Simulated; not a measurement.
# BiTe (Fm-3m): further runs, part 2 of 2

The steps go on from the part before.

## (4) Band structure, LDA

Input file input.yaml:

```yaml
crystal:
  lattice:
    - [0.0, 3.235, 3.235]
    - [3.235, 0.0, 3.235]
    - [3.235, 3.235, 0.0]
  atoms:
    - { symbol: Bi, position: [0.0, 0.0, 0.0] }
    - { symbol: Te, position: [0.5, 0.5, 0.5] }
hamiltonian:
  xc: lda
  pseudopotentials: { kind: paw }
kpoints:
  mp_grid: { grid: [7, 7, 7] }
  band_path:
    path:
      - [[0.0, 0.0, 0.0], [0.5, 0.0, 0.5], [0.5, 0.25, 0.75], [0.375, 0.375, 0.75], [0.0, 0.0, 0.0], [0.5, 0.5, 0.5], [0.625, 0.25, 0.625], [0.5, 0.25, 0.75], [0.5, 0.5, 0.5], [0.375, 0.375, 0.75]]
      - [[0.625, 0.25, 0.625], [0.5, 0.0, 0.5]]
    npoints: 14
scf:
  occupations: { method: fermi_dirac, width: 0.05 }
  n_extra_bands: 6
output:
  forces: true
  stress: true
  eigenvalues: true
  fatbands: true
  write_density: true
  write_potential: true
  elf: true
  volumetric_format: npy
```

Run with:

```sh
dft run input.yaml --threads 2 --pin off --max-ram 5632MiB --backend cpu --events-out ev --progress --plain --runs-dir out
```

Run time: 4.3 s. Hardware: 2 threads of Arm Neoverse V2, shared host; peak memory 0.37 GiB.

The run converged. Its results:

```
Free energy            : -18913.1621 eV
Pressure               : -2.7 GPa
Band gap on the k mesh : none (metal or under the smearing width)
```

Levels at the corners of the path, in eV from the Fermi level:
```tsv
point	band 11	band 12	band 13	band 14	band 15	band 16	band 17	band 18	band 19	band 20
Γ	-13.57	-8.26	-2.53	-2.53	-2.53	2.10	2.10	2.10	4.73	4.73
X	-11.83	-10.04	-5.65	-4.00	-4.00	2.25	3.53	3.53	4.87	8.92
W	-11.29	-10.95	-4.96	-4.96	-1.56	-0.30	3.89	3.89	5.14	5.14
K	-11.49	-10.77	-5.28	-3.50	-3.45	1.94	1.96	3.83	4.29	7.36
Γ	-13.57	-8.26	-2.53	-2.53	-2.53	2.10	2.10	2.10	4.73	4.73
L	-11.63	-11.32	-1.89	-1.89	-1.61	-0.89	-0.65	-0.65	7.26	7.78
U	-11.49	-10.77	-5.28	-3.50	-3.45	1.94	1.96	3.83	4.29	7.36
W	-11.29	-10.95	-4.96	-4.96	-1.56	-0.30	3.89	3.89	5.14	5.14
L	-11.63	-11.32	-1.89	-1.89	-1.61	-0.89	-0.65	-0.65	7.26	7.78
K	-11.49	-10.77	-5.28	-3.50	-3.45	1.94	1.96	3.83	4.29	7.36
U	-11.49	-10.77	-5.28	-3.50	-3.45	1.94	1.96	3.83	4.29	7.36
X	-11.83	-10.04	-5.65	-4.00	-4.00	2.25	3.53	3.53	4.87	8.92
```

Caveat: spin-orbit coupling is left out, which moves the levels of the heavy elements; the PAW data sets come from PBE, with cores solved anew for the run's functional, which leaves a small shift of forces and pressure.

## (5) Band structure, LDA, spin-orbit coupling, no magnetisation

input.yaml, as its differences from that of step 4:

```diff
@@ -10,5 +10,8 @@
   xc: lda
-  pseudopotentials: { kind: paw }
+  pseudopotentials: { kind: paw_fr }
+magnetization:
+  noncollinear: true
+  spin_orbit: true
 kpoints:
-  mp_grid: { grid: [7, 7, 7] }
+  mp_grid: { grid: [5, 5, 5] }
   band_path:
@@ -25,6 +28,2 @@
   eigenvalues: true
-  fatbands: true
-  write_density: true
-  write_potential: true
-  elf: true
-  volumetric_format: npy
+  fatbands: false
```

Potentials or basis: built-in PAW.

Run with:

```sh
dft run input.yaml --threads 2 --pin off --max-ram 5632MiB --backend cpu --events-out ev --progress --plain --runs-dir out
```

What it wrote:

```text
Warning: RAYON_NUM_THREADS=2 ignored (pool sized by the plan → 2); use --threads N
scf.n_extra_bands = 6 over 31 filled bands (N_el = 31.0): the run solves 37 bands
Engine: dft, aarch64-unknown-linux-gnu
Pseudopotentials: kind: paw_fr
Pseudopotential: Bi, paw_fr, valence charge 15, recommended cutoff 420 eV (normal), Bi.paw#standard-fr
Pseudopotential: Te, paw_fr, valence charge 16, recommended cutoff 420 eV (normal), Te.paw#standard-fr
Functional definition: SPW92
  exchange = slater_x
  correlation = pw_c
non-collinear run that drives no moment, with spin-orbit: no starting moment large enough to seed its density (crystal.atoms[].spin), no starting occupations that ask for one, no magnetisation constraint and no magnetic field, so the semilocal B_xc is pinned to zero
Crystal: 2 atoms, lattice volume = 67.710 Å³
Basis set: ecut = 420 eV, 1363 PW (Γ)
Bands: 37, of which v1, the nominal top of the filled ones, is band 31 counted from 1 (30 counted from 0)
[... 43 lines left out ...]
  E_hartree    = 1294.705368
  E_xc         = -275.256010
  E_vxc        = -250.275131  (∫ρ·V_xc dr)
  E_paw        = -14906.565526  (= ΣΔE_a)
  E_vpaw       = -673.495706  (= ΣTr[D̂ρ^β])
  E_aug_tail   = -0.000658  (compensation charges beyond the density's cutoff)
  E_ewald      = -3036.155726
  E_core_change = 0.711506  (= ΣΔE_core)
  E_smearing   = -0.029670  (= −TS)
  E_closure    = 0.000000  (closes the sum)
  Σ components = -18955.718187   (vs F -18955.718187, Δ=0.00e0)
--- Forces (eV/Å), atoms counted from 1 ---
  atom   1  Bi    -0.00000000    -0.00000000    -0.00000000
  atom   2  Te    -0.00000000     0.00000000     0.00000000
  max |Σ_I F_I| component: 1.04e-23 eV/Å
--- Stress (GPa, compression-positive) ---
       -0.895024       0.000000       0.000000
       -0.000000      -0.895024       0.000000
        0.000000       0.000000      -0.895024
  P = ⅓ Tr σ = -0.8950 GPa (-8.950 kbar)
--- Band table (eV; the first three rows and the last of 10) ---
  k-point 0: bands = ["-28.3860", "-28.3860", "-28.3860", "-28.3860", "-26.9116", "-26.9116", "-26.9116", "-26.9116", "-26.9088", "-26.9088", "-15.0270", "-15.0270", "-15.0270", "-15.0270", "-12.0245", "-12.0245", "-12.0245", "-12.0245", "-12.0187", "-12.0187", "-3.9886", "-3.9886", "1.3875", "1.3875", "6.0116", "6.0116", "7.3897", "7.3897", "7.3897", "7.3897", "10.0371", "10.0371", "12.3067", "12.3067", "12.3067", "12.3067", "14.1933"]
  k-point 1: bands = ["-28.3859", "-28.3859", "-28.3858", "-28.3858", "-26.9115", "-26.9115", "-26.9114", "-26.9114", "-26.9087", "-26.9087", "-15.0273", "-15.0273", "-15.0262", "-15.0262", "-12.0264", "-12.0264", "-12.0233", "-12.0233", "-12.0168", "-12.0168", "-3.6355", "-3.6355", "0.5780", "0.5780", "6.2573", "6.2573", "7.4865", "7.4865", "7.5877", "7.5877", "9.1861", "9.1861", "10.9081", "10.9081", "11.1147", "11.1147", "14.1142"]
  k-point 2: bands = ["-28.3858", "-28.3858", "-28.3856", "-28.3856", "-26.9115", "-26.9115", "-26.9110", "-26.9110", "-26.9084", "-26.9084", "-15.0278", "-15.0278", "-15.0249", "-15.0249", "-12.0297", "-12.0297", "-12.0214", "-12.0214", "-12.0137", "-12.0137", "-2.6276", "-2.6276", "-1.0389", "-1.0389", "6.8465", "6.8465", "7.7943", "7.7943", "7.8221", "7.8221", "8.0029", "8.0029", "9.4249", "9.4249", "9.7137", "9.7137", "15.6281"]
  k-point 9: bands = ["-28.3857", "-28.3857", "-28.3856", "-28.3856", "-26.9114", "-26.9114", "-26.9112", "-26.9112", "-26.9083", "-26.9083", "-15.0265", "-15.0265", "-15.0253", "-15.0253", "-12.0294", "-12.0294", "-12.0231", "-12.0231", "-12.0114", "-12.0114", "-2.0562", "-2.0562", "-1.0739", "-1.0739", "4.6471", "4.6471", "4.9154", "4.9154", "7.5309", "7.5309", "9.3813", "9.3813", "12.5757", "12.5757", "13.0215", "13.0215", "13.9768"]
```

bands.tsv:

```text
[... 158 lines left out ...]
```

It took 23 s on 2 threads of Arm Neoverse V2, shared host; peak memory 0.62 GiB.

Results:

```yaml
Free_energy: -18955.7182 eV
Pressure: -0.9 GPa
Band_gap_on_the_k_mesh: none (metal or under the smearing width)
```

Levels at the corners of the path, in eV from the Fermi level:
| point | band 27 | band 28 | band 29 | band 30 | band 31 | band 32 | band 33 | band 34 |
| --- | --- | --- | --- | --- | --- | --- | --- | --- |
| Γ | -1.97 | -1.97 | -1.97 | -1.97 | 0.68 | 0.68 | 2.95 | 2.95 |
| X | -4.33 | -4.33 | -3.49 | -3.49 | 2.39 | 2.39 | 2.62 | 2.62 |
| W | -4.78 | -4.78 | -1.40 | -1.40 | -0.36 | -0.36 | 3.90 | 3.90 |
| K | -3.78 | -3.78 | -2.99 | -2.99 | 1.34 | 1.34 | 2.66 | 2.66 |
| Γ | -1.97 | -1.97 | -1.97 | -1.97 | 0.68 | 0.68 | 2.95 | 2.95 |
| L | -1.95 | -1.95 | -1.47 | -1.47 | -1.28 | -1.28 | -0.20 | -0.20 |
| U | -3.78 | -3.78 | -2.99 | -2.99 | 1.34 | 1.34 | 2.66 | 2.66 |
| W | -4.78 | -4.78 | -1.40 | -1.40 | -0.36 | -0.36 | 3.90 | 3.90 |
| L | -1.95 | -1.95 | -1.47 | -1.47 | -1.28 | -1.28 | -0.20 | -0.20 |
| K | -3.78 | -3.78 | -2.99 | -2.99 | 1.34 | 1.34 | 2.66 | 2.66 |
| U | -3.78 | -3.78 | -2.99 | -2.99 | 1.34 | 1.34 | 2.66 | 2.66 |
| X | -4.33 | -4.33 | -3.49 | -3.49 | 2.39 | 2.39 | 2.62 | 2.62 |

Caveat: the PAW data sets come from PBE, with cores solved anew for the run's functional, which leaves a small shift of forces and pressure.

## (6) Band structure, PBEsol

input.yaml, as its differences from that of step 5:

```diff
@@ -9,9 +9,6 @@
 hamiltonian:
-  xc: lda
-  pseudopotentials: { kind: paw_fr }
-magnetization:
-  noncollinear: true
-  spin_orbit: true
+  xc: pbesol
+  pseudopotentials: { kind: paw }
 kpoints:
-  mp_grid: { grid: [5, 5, 5] }
+  mp_grid: { grid: [7, 7, 7] }
   band_path:
```

Potentials or basis: built-in PAW.

Run with:

```sh
dft run input.yaml --threads 2 --pin off --max-ram 5632MiB --backend cpu --events-out ev --progress --plain --runs-dir out
```

It took 2.9 s on 2 threads of Arm Neoverse V2, shared host; peak memory 0.37 GiB.

Results (log left out):

- Free energy: -19143.6427 eV
- Pressure: -1.5 GPa
- Band gap on the k mesh: none (metal or under the smearing width)

Levels at the corners of the path, in eV from the Fermi level:
| point | band 13 | band 14 | band 15 | band 16 | band 17 | band 18 |
| --- | --- | --- | --- | --- | --- | --- |
| Γ | -2.55 | -2.55 | -2.55 | 2.12 | 2.12 | 2.12 |
| X | -5.70 | -4.03 | -4.03 | 2.15 | 3.56 | 3.56 |
| W | -5.00 | -5.00 | -1.59 | -0.29 | 3.90 | 3.90 |
| K | -5.33 | -3.53 | -3.48 | 1.95 | 1.97 | 3.75 |
| Γ | -2.55 | -2.55 | -2.55 | 2.12 | 2.12 | 2.12 |
| L | -1.93 | -1.93 | -1.63 | -0.89 | -0.66 | -0.66 |
| U | -5.33 | -3.53 | -3.48 | 1.95 | 1.97 | 3.75 |
| W | -5.00 | -5.00 | -1.59 | -0.29 | 3.90 | 3.90 |
| L | -1.93 | -1.93 | -1.63 | -0.89 | -0.66 | -0.66 |
| K | -5.33 | -3.53 | -3.48 | 1.95 | 1.97 | 3.75 |
| U | -5.33 | -3.53 | -3.48 | 1.95 | 1.97 | 3.75 |
| X | -5.70 | -4.03 | -4.03 | 2.15 | 3.56 | 3.56 |

Caveat: spin-orbit coupling is left out, which moves the levels of the heavy elements; the PAW data sets come from PBE, with cores solved anew for the run's functional, which leaves a small shift of forces and pressure.

## (7) Overview

```csv
level,spin,k mesh,gap on the mesh (eV),pressure (GPa)
PBE,off,7 × 7 × 7,none,0.9
PBE,"SOC, no magnetisation",5 × 5 × 5,none,2.7
LDA,off,7 × 7 × 7,none,-2.7
LDA,"SOC, no magnetisation",5 × 5 × 5,none,-0.9
PBEsol,off,7 × 7 × 7,none,-1.5
```

Alike in all rows: task band structure; potentials or basis built-in PAW; cell as given; cutoff (eV) 420; smearing fermi-dirac 0.05 eV.

Every run on the cell as given and a fine mesh finds a metal. The pressure there spans -2.7 GPa (LDA) to 2.7 GPa (PBE); a positive pressure means that this level wants a larger cell, a negative one a smaller.

Caveats: spin-orbit coupling is left out, which moves the levels of the heavy elements (some runs); the PAW data sets come from PBE, with cores solved anew for the run's functional, which leaves a small shift of forces and pressure (some runs).

Absolute energies hang on the potentials; compare differences alone.
